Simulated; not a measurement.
# SrCa: hydrostatic pressure series

The calculation used DFT PBE, scalar-relativistic, plane waves, PAW. (420 eV cutoff, 12×12×12 k-mesh, Gaussian smearing of 0.10 eV, no spin polarisation)

Reference structure (relaxed):

```
Sr Ca
1.0
     2.04754    1.18215    6.64804
    -2.04754    1.18215    6.64804
     0.00000   -2.36430    6.64804
Sr Ca
1 1
Direct
  0.50000 0.50000 0.50000
  0.00000 0.00000 0.00000
```

Cell and atoms are relaxed at each pressure within the symmetry of the start, at zero temperature, so transitions that lower the symmetry aren't seen. The k-mesh given is that at zero pressure and may differ at others. a, b and c are the lengths of the cell vectors above.

| P (GPa) | V (Å³/atom) | V/V0 | a (Å) | b (Å) | c (Å) |
| --- | --- | --- | --- | --- | --- |
| -1 | 52.32 | 1.084 | 7.244 | 7.244 | 7.244 |
| 0 | 48.27 | 1.000 | 7.056 | 7.056 | 7.056 |
| 1 | 45.12 | 0.935 | 6.902 | 6.902 | 6.902 |
| 4 | 39.13 | 0.811 | 6.604 | 6.604 | 6.604 |
| 12 | 31.30 | 0.648 | 6.152 | 6.152 | 6.152 |
| 25 | 24.78 | 0.513 | 5.698 | 5.698 | 5.698 |
| 50 | 18.63 | 0.386 | 5.169 | 5.169 | 5.169 |
| 90 | 14.13 | 0.293 | 4.716 | 4.716 | 4.716 |

Task: What bulk modulus and pressure derivative fit these points?

Result: A third-order Birch–Murnaghan fit gives B0 = 13 GPa and B0' = 3.4.

Timing: 8 of the runs behind this (inputs of 2 atoms) took 20 to 53 s of wall time each (median 26 s), on one thread (processor not recorded). For example: PBE cell relaxation, 53 s. The program was a development build.
